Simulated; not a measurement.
A (001) slab of CaZn2P2 (P-3m1 (No. 164)), 10 planes, outer planes Zn (top) and Zn (bottom), with 10 atoms (Ca2Zn4P4) in a surface cell of A = 14.146 Å², as cut from the bulk:

```xyz
10
Lattice="4.0416 0.0000 0.0000 -2.0208 3.5001 0.0000 0.0000 0.0000 26.8453" Properties=species:S:1:pos:R:3 pbc="T T T"
Zn    0.0000    2.3334    7.5000
P     2.0208    1.1667    8.2131
Ca    0.0000    0.0000   10.0040
P     0.0000    2.3334   11.7949
Zn    2.0208    1.1667   12.5080
Zn    0.0000    2.3334   14.3373
P     2.0208    1.1667   15.0504
Ca    0.0000    0.0000   16.8413
P     0.0000    2.3334   18.6322
Zn    2.0208    1.1667   19.3453
```

Theory: DFT PBE, scalar-relativistic, plane waves, PAW. Cutoff 420 eV; k points 9×9×1 on the computed 10-atom cell (Γ-centred); Gaussian smearing, width 0.05 eV; no spin polarisation.

Against the same 10 atoms in the bulk, the slab as cut lies 1.113 eV higher and the relaxed slab 0.796 eV higher.

Question: Work out the surface energy before and after relaxation.

Answer: The slab has two faces, so γ = (E_slab − N·E_bulk)/(2A), the mean of both. As cut: 1.113/(2 × 14.146) = 0.0393 eV/Å², and 1 eV/Å² = 16.02 J/m², so γ = 0.63 J/m². Relaxed: 0.796/(2 × 14.146) = 0.0281 eV/Å² = 0.45 J/m². Relaxation recovers 28 % of the cost of cutting.

Question: What is the ideal work of this cut, per area?

Answer: Griffith's ideal work is 2γ: 1.26 J/m² if the new faces stay rigid, 0.90 J/m² if they relax. Other cuts parallel to this plane can cost less. One thickness was run, 10 planes, so γ can still shift with it.

Wall time of the runs, where recorded: PBE single point (2 runs, 5 to 10 atoms), 9.4 to 19 s each on one thread (processor not recorded); PBE relaxation (10 atoms), 86 s on one thread (processor not recorded); PBE cell relaxation (5 atoms), 2.3 min on one thread of Intel Xeon at 2.5 GHz (Skylake/Cascade Lake). The times give a sense of scale, and aren't a controlled comparison. Some hosts were shared with other jobs. The program was a development build.
